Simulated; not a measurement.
## Cs₂WS₄, one structure, two calculations

Cell: a computed structure from the Materials Project (it need not be an observed phase), atoms as given.

Space group Pnma (No. 62); a = 10.2241, b = 7.3281, c = 12.9699 Å.

| site | Wyckoff | site symmetry | x | y | z |
| --- | --- | --- | --- | --- | --- |
| Cs1 | 4c | .m. | 0.3446 | 0.2500 | 0.6039 |
| Cs5 | 4c | .m. | 0.0353 | 0.2500 | 0.3281 |
| W | 4c | .m. | 0.2535 | 0.2500 | 0.9236 |
| S13 | 8d | 1 | 0.8340 | 0.9933 | 0.1463 |
| S21 | 4c | .m. | 0.4659 | 0.2500 | 0.8962 |
| S25 | 4c | .m. | 0.2883 | 0.7500 | 0.5896 |

One atom of each set is listed.

First run. Level of theory: DFT, PBE, plane waves and PAW, scalar-relativistic, 420 eV cutoff, Γ-centred 3×4×3 k-points, Fermi–Dirac smearing 0.02 eV.

```json
{"site": "Cs1", "V_zz (10²¹ V/m²)": "1.11", "η": "0.81"}
{"site": "Cs5", "V_zz (10²¹ V/m²)": "-3.98", "η": "0.10"}
{"site": "W", "V_zz (10²¹ V/m²)": "1.32", "η": "0.85"}
{"site": "S13", "V_zz (10²¹ V/m²)": "0.31", "η": "0.68"}
{"site": "S21", "V_zz (10²¹ V/m²)": "0.62", "η": "0.28"}
{"site": "S25", "V_zz (10²¹ V/m²)": "0.76", "η": "0.21"}
```

Second run. The same atoms and settings, except that the functional is r2SCAN and the cutoff is 500 eV.

(1) Given the first result, estimate the second.

Answers

(1) 

```tsv
site	V_zz	η	change of V_zz
Cs1	-1.35	0.73	–
Cs5	-4.27	0.10	-0.29
W	1.25	0.99	-0.07
S13	0.63	0.56	+0.32
S21	0.98	0.13	+0.36
S25	1.07	0.19	+0.31
```

The largest change of V_zz along a kept axis is on S21, from 0.62 to 0.98. In per cent, |V_zz| changes by +7 on Cs, -5 on W, +42 to +59 on S (all sites that start above 0.5, bar those whose gradient vanishes or changes sign or whose main axis turns by over 40°). On Cs1 the largest principal value lies along another axis in the second run, so the two V_zz can't be compared directly.

Without spin–orbit coupling the gradients at and beside W can be off by some per cent, at some sites by more.
For the first run: The largest force is 0.3 eV/Å, so the atoms aren't at the calculated equilibrium and relaxing them would move these values.

Timing: of two timed runs behind this (inputs of 28 atoms), the shorter took 99 s of wall time and the longer 3 min, on one thread of Intel Xeon 6975P-C (Granite Rapids). Launch command: `dft run input.yaml --threads 1 --pin off --max-ram 3072MiB --backend cpu --events-out ev --progress --plain --runs-dir out`. The hosts were shared, and the program was a development build.
